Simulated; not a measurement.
## NbTe2 under changes of volume

One of the cells (28.563 Å³/atom); the others are scaled copies at fixed shape and fractional positions:

```
Te Nb
1.0
     3.72046    0.00000    0.00000
    -1.86023    3.22202    0.00000
     0.00000    0.00000    7.14827
Te Nb
2 1
Direct
  0.33333 0.66667 0.25437
  0.66667 0.33333 0.74563
  0.00000 0.00000 0.00000
```

Measurements of this composition are mostly on another form, of space group No. 12.

```yaml
Program: an electronic-structure code
Functional: LDA
Potentials_or_basis: built-in PAW
Cutoff: "420 eV (not typed: the program's choice for these potentials)"
k_mesh: 8 × 8 × 4
Occupations: fermi-dirac, width 0.05 eV
Spin: no spin polarisation
```

```csv
volume (Å³/atom),energy over the lowest point (meV/atom),pressure (GPa),largest force (eV/Å)
26.849,0.00,-0.4,0.428
27.421,4.88,-2.2,0.162
27.992,15.62,-3.7,0.084
28.563,31.60,-5.1,0.313
29.134,52.25,-6.3,0.525
29.706,?,?,?
30.277,105.52,-8.4,0.904
```

What does the run at 29.706 Å³/atom give?

Energy over the lowest point 77.04 meV/atom; pressure -7.4 GPa; largest force 0.721 eV/Å.

Worked out: A Birch-Murnaghan fit of order 3 (a polynomial in V^(-2/3)) to the other rows has its minimum at 26.71 Å³/atom, just outside them, with B0 = V·E''(V) = 89 GPa and B' = 4.5 at fixed shape and positions, which overstates the stiffness. It gives 77.06 meV/atom at 29.706 Å³/atom, against the run's 77.04, and -dE/dV = -7.5 GPa, against -7.4.

Energies are extrapolated to zero smearing.

Caveats: the PAW data sets come from PBE, with cores solved anew for the run's functional, which leaves a small shift of forces and pressure.

Timing: 7 timed runs behind this (LDA single point; inputs of 3 atoms) needed 1.9 to 2.9 s of wall time each (median 2.4 s), on 2 threads of AMD EPYC 7R13 (Zen 3). Launch command: `dft run input.yaml --threads 2 --pin off --max-ram 5632MiB --backend cpu --events-out ev --progress --plain --runs-dir out`. The hosts were shared, and the program was a development build.
